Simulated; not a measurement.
# BaTiO3: gradients before and after relaxing the atoms

Start: a structure deposited in the COD, atoms as given.

```xyz
5
Lattice="3.9998 0.0000 0.0000 0.0000 3.9998 0.0000 0.0000 0.0000 4.0180" Properties=species:S:1:pos:R:3 pbc="T T T"
Ba    0.0000    0.0000    0.0000
Ti    1.9999    1.9999    1.9367
O     1.9999    1.9999    0.0643
O     1.9999    0.0000    2.0693
O     0.0000    1.9999    2.0693
```

Atoms are numbered from 1 in the order listed; like atoms form one site, named after its first atom.

All values are calculated (DFT, PBE, plane waves and PAW, scalar-relativistic, 420 eV cutoff, Γ-centred 8×8×8 k-points, Fermi–Dirac smearing 0.02 eV), not measured.

The largest force at the start is 0.35 eV/Å. Relaxing the ions at fixed cell moves them by 0.025 Å at most (atom 3, O) and 0.013 Å rms.

```csv
site,atom,moved (Å),first shell before,first shell after,V_zz before (10²¹ V/m²),η before
Ba,1,0.012,12 O at 2.79–2.88 Å,12 O at 2.79–2.88 Å,-0.46,0.00
Ti,2,0.003,6 O at 1.87–2.15 Å,6 O at 1.85–2.17 Å,-0.12,0.00
O3,3,0.025,"2 Ti at 1.87–2.15 Å, angle 180°","2 Ti at 1.85–2.17 Å, angle 180°",1.73,0.00
O4,4,0.008,"2 Ti at 2.00 Å, angle 172°","2 Ti at 2.00 Å, angle 173°",2.81,0.03
```

(1) What are V_zz and η after the relaxation?

## Answers

(1) 

```
site  atom  V_zz after  η after  change of V_zz
  Ba     1       -0.69     0.00           -0.23
  Ti     2       -0.10     0.00           +0.02
  O3     3        1.59     0.00           -0.14
  O4     4        2.80     0.05           -0.01
```

The largest change of V_zz is on Ba, from -0.46 to -0.69. In per cent, |V_zz| changes by -8 to -1 on O (all sites that start above 0.5).

Without spin–orbit coupling (the program notes it for Ba) the gradients can shift by some per cent, and by up to a factor of two, as the program warns.
After: At this cell the principal stresses reach 5 GPa in size with PBE, which can matter for small gradients.

Run times: of two timed runs behind this (inputs of 5 atoms), the shorter needed 13 s of wall time and the longer 47 s, on one thread of Intel Xeon Platinum 8488C (Sapphire Rapids). Launch command: `dft run input.yaml --threads 1 --pin off --max-ram 3072MiB --backend cpu --events-out ev --progress --plain --runs-dir out`. The hosts were shared with other jobs. The program was a development build.
